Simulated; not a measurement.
MnAu:

```
CELL_PARAMETERS angstrom
3.18872 0.00000 0.00000
0.00000 3.18872 0.00000
0.00000 0.00000 3.30986
ATOMIC_POSITIONS crystal
Au 0.00000 0.00000 0.00000
Mn 0.50000 0.50000 0.50000
```

The cell comes from a database or a generator and needn't be the stable form of this composition.

Base run:

| Item | Value |
| --- | --- |
| Program | unnamed code |
| Functional | PBEsol |
| Potentials or basis | all-electron LAPW, scalar-relativistic |
| Cutoff | 248 eV (chosen from the basis error) |
| Basis error allowed | 0.001 eV/atom |
| k mesh | 8 × 8 × 8 |
| Occupations | fermi-dirac, width 0.05 eV |
| Spin | collinear spin, ferromagnetic start |
| Starting moments | [0.0, 4.0] μB |

Its results: band gap on the k mesh none (metal or under the smearing width); pressure -7.8 GPa; net moment 4.11 μB per cell; site moments Au +0.07; Mn +3.99 μB.

Q: The run is repeated on the same cell with these changes: hubbard terms from none to Au d U = 8 eV, Mn d U = 8 eV. What comes out?

A: Band gap on the k mesh none (metal or under the smearing width); pressure 12.1 GPa; net moment 4.88 μB per cell; site moments Au +0.02; Mn +4.73 μB.

Caveats: the magnetic state may not be the lowest (some runs); U is the effective U less J, on atomic orbitals that reach past the spheres (some runs); the U is typed as a test and isn't derived for this compound (some runs).

Timing: of two timed runs behind this (inputs of 2 atoms), the shorter took 31 s of wall time and the longer 45 s, on 2 threads of Arm Neoverse V2. Launch command: `dft run input.yaml --threads 2 --pin off --max-ram 6144MiB --backend cpu --events-out ev --progress --plain --runs-dir out`. The hosts were shared, so the times are rough. The program was a development build.
